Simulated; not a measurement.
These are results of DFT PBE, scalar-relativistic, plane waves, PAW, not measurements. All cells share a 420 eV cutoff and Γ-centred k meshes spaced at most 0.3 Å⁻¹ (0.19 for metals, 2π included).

These are static lattice energies at zero pressure. The comparison covers the computed candidates alone. No run is spin-polarised.

5 distinct structures were compared, and only named types are asked about.

**Question.** Which is lower for ScF3, the Li3N or the ReO3 structure, and by how much?

**Answer.** The ReO3 structure, by 191 meV/atom. It takes 16.8 Å³/atom against 13.0.

Timing: 12 of the runs behind this took 6.1 to 97 s of wall time each (median 12 s), on 1 to 4 threads of various Arm Neoverse and Intel Xeon processors (where recorded). Some shared hosts; development build.
